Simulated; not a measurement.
**CaF₂: strain energy, fitted**

CaF₂, Fm-3m, a = 5.439 Å. The program: r2SCAN, PAW, 500 eV, Γ-centred 6×6×4 mesh on 6 atoms, Gaussian smearing 0.02 eV; no spin polarisation. Series: shear of c along a, cell held, atoms relaxed; x is the strain in per cent (engineering shear). The axes a, b, c are those of the computed cell (3.846, 3.846, 5.439 Å), along [1 1 0], [-1 1 0], [0 0 1] of the cell named above. y is the free energy over the unstrained cell, V0 = 13.410 Å³/atom. Symmetry makes y even in x.

```
x (%) y (meV/atom)
  0.0          0.00
  2.0          0.59
  4.0          2.36
  6.0          5.29
  8.0          9.37
 12.0             ?
```

Problem. Fit y = c2 x² + c4 x⁴ to the other rows, turn c2 into a modulus, and predict the missing energy.

Solution. Least squares on the rows shown. y = 0.14772 x² − 2.0579×10⁻⁵ x⁴. In eV per unit strain² c2 is 1.477; this is the shear stiffness (E = ½ C V0 γ²): 2 × 1.477 × 160.2 / (13.410) = 35 GPa. At x = 12.0 the fit asked for gives 20.84 meV/atom. The run gave 20.85 meV/atom, so the fit is 0.01 meV/atom too low, a small miss on the scale of the series. The form still works here, 50 % of the fitted range beyond its end.

Time and hardware: 12 of the runs behind this (inputs of 6 atoms) took 5.9 s to 1.8 min of wall time each (median 1.7 min), on one thread of AMD EPYC (Zen 3) or Intel Xeon Platinum 8488C (Sapphire Rapids). The hosts were shared, so the times are rough. The program was a development build.
